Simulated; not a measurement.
Crystal: SnO.

```
Sn O
1.0
     3.81370    0.00000    0.00000
     0.00000    3.81370    0.00000
     0.00000    0.00000    4.88691
Sn O
2 2
Cartesian
  1.9068 0.0000 3.7367
  0.0000 1.9068 1.1503
  0.0000 0.0000 0.0000
  1.9068 1.9068 0.0000
```

The cell is a database's computed one.

Base run:

```yaml
Program: an electronic-structure code
Functional: PBE
Potentials_or_basis: all-electron LAPW, scalar-relativistic
Cutoff: 318 eV (chosen from the basis error)
Basis_error_allowed: 0.002 eV/atom
k_mesh: 7 × 7 × 6
Occupations: fermi-dirac, width 0.05 eV
Spin: no spin polarisation
```

Its results: band gap on the k mesh 0.37 eV, indirect (least direct gap 2.08 eV); pressure 3.6 GPa; largest force 0.367 eV/Å.

The run is repeated on the same cell with these changes: functional from PBE to r2SCAN. What comes out?

Band gap on the k mesh 0.50 eV, indirect (least direct gap 2.41 eV); pressure -0.4 GPa; largest force 0.131 eV/Å.

r2SCAN gives the wider gap, since meta-GGAs in the generalised Kohn-Sham scheme recover part of the derivative discontinuity.

Caveats: spin-orbit coupling is left out, which moves the levels of the heavy elements; the mesh misses the band edges, which the band path finds closer together.

Wall time of the runs with 4 atoms in the input: PBE band structure, 28 s; r2SCAN band structure, 32 s. They ran on 2 threads of Arm Neoverse V2. The times give a sense of scale, and aren't a controlled comparison. The hosts were shared, and the program was a development build.
